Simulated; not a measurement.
**LiZnSO4F, one structure, two calculations**

Cell: a Materials Project structure (computed, not necessarily an observed phase).

Space group Pnma (No. 62); a = 7.5648, b = 6.3750, c = 7.5792 Å.

| site | Wyckoff | site symmetry | x | y | z |
| --- | --- | --- | --- | --- | --- |
| Li | 4a | -1 | 0.0000 | 0.0000 | 0.0000 |
| Zn | 4c | .m. | 0.1419 | 0.2500 | 0.2945 |
| S | 4c | .m. | 0.3683 | 0.2500 | 0.8585 |
| O13 | 8d | 1 | 0.1318 | 0.5631 | 0.2387 |
| O21 | 4c | .m. | 0.2067 | 0.2500 | 0.9704 |
| O25 | 4c | .m. | 0.0304 | 0.2500 | 0.5341 |
| F | 4c | .m. | 0.4005 | 0.2500 | 0.3638 |

One atom of each set is listed.

First run. The numbers come from a DFT calculation (PBE, plane waves and PAW, scalar-relativistic, 420 eV cutoff, Γ-centred 3×3×3 k-points, Fermi–Dirac smearing 0.02 eV).

| site | V_zz (10²¹ V/m²) | η |
| --- | --- | --- |
| Li | 0.080 | 0.62 |
| Zn | 3.63 | 0.90 |
| S | -0.65 | 0.48 |
| O13 | 14.60 | 0.31 |
| O21 | 13.98 | 0.03 |
| O25 | 14.78 | 0.07 |
| F | 7.32 | 0.21 |

Second run. The same atoms and settings, except that the functional is r2SCAN and the cutoff is 500 eV.

(1) Given the first result, estimate the second.

Answers

(1) 

```csv
site,V_zz,η,change of V_zz
Li,0.087,0.62,+0.01
Zn,3.63,0.93,0.00
S,-0.66,0.61,-0.01
O13,14.98,0.29,+0.38
O21,14.37,0.04,+0.39
O25,15.09,0.06,+0.31
F,6.85,0.22,-0.47
```

The largest change of V_zz is on F, from 7.32 to 6.85. In per cent, |V_zz| changes by 0 on Zn, +1 on S, +2 to +3 on O, -7 on F (all sites that start above 0.5).

For the first run: The largest force is 0.4 eV/Å, so the atoms aren't at the calculated equilibrium and relaxing them would move these values. With these PAW files V_zz is typically within 2 to 3 % of all-electron values, but misses above 10 % occur on Li.
For the second run: At this cell the r2SCAN pressure is -5 GPa, so with r2SCAN the cell would shrink if it were relaxed. The entry's cell may itself be off. The largest force is 0.5 eV/Å, so the atoms aren't at the calculated equilibrium and relaxing them would move these values. With these PAW files V_zz is typically within 2 to 3 % of all-electron values, but misses above 10 % occur on Li, Zn.

Of two timed runs behind this (inputs of 32 atoms), the shorter took 53 s of wall time and the longer 99 s, on one thread of Arm Neoverse V2. Launch command: `dft run input.yaml --threads 1 --pin off --max-ram 2560MiB --backend cpu --events-out ev --progress --plain --runs-dir out`. The hosts were shared, so the times are rough. The program was a development build.
